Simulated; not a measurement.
## TlI: energy along a strain

TlI, Pm-3m, a = 4.198 Å (as given, not relaxed at this level: -2.1 GPa). The structure is a COD entry; whether it is the stable form wasn't checked. The program: LDA, PAW, 420 eV, Γ-centred 6×6×6 mesh on 2 atoms, Gaussian smearing 0.05 eV; no spin polarisation. Cell vectors (Å): 4.198 0.000 0.000; 0.000 4.198 0.000; 0.000 0.000 4.198. The cell is strained by x per cent times the pattern (0 1 0 0 0 0) in the order xx yy zz yz xz xy (engineering shears), with fractional coordinates held. y is the free energy over the start, V0 = 36.991 Å³/atom.

```
x (%) y (meV/atom)
-2.00             ?
-1.50         -6.52
-1.00         -4.55
-0.50         -2.37
 0.00          0.00
 0.50          2.56
 1.00          5.30
 1.50          8.22
 1.75          9.74
 2.00         11.30
```

Task: Fit y = c1 x + c2 x² + c3 x³ to the other rows, get the stiffness along the pattern, and predict the missing energy.

Result: Least squares on the rows shown. y = 4.935 x + 0.3772 x² − 0.009659 x³. The clamped-ion stiffness p·C·p = 2 × 3.772 eV × 160.2 / 36.991 Å³ = 33 GPa, which is C22 in these axes (C11 of the cubic crystal) (second derivative at the start, which stands under stress). At x = -2.00 the fit asked for gives -8.28 meV/atom. The run gave -8.30 meV/atom, so the fit is 0.02 meV/atom too high, a small miss on the scale of the series.

Spin–orbit coupling is left out, which can shift energies with elements as heavy as these.

Run times: 10 of the runs behind this (LDA single point; inputs of 2 atoms) took 1.4 to 2.6 s of wall time each (median 2.3 s), on one thread of virtual AMD Turin (Zen 5). Launch command: `dft run input.yaml --threads 1 --pin off --max-ram 2560MiB --backend cpu --events-out ev --progress --plain --runs-dir out`. The hosts were shared, so the times are rough. The program was a development build.
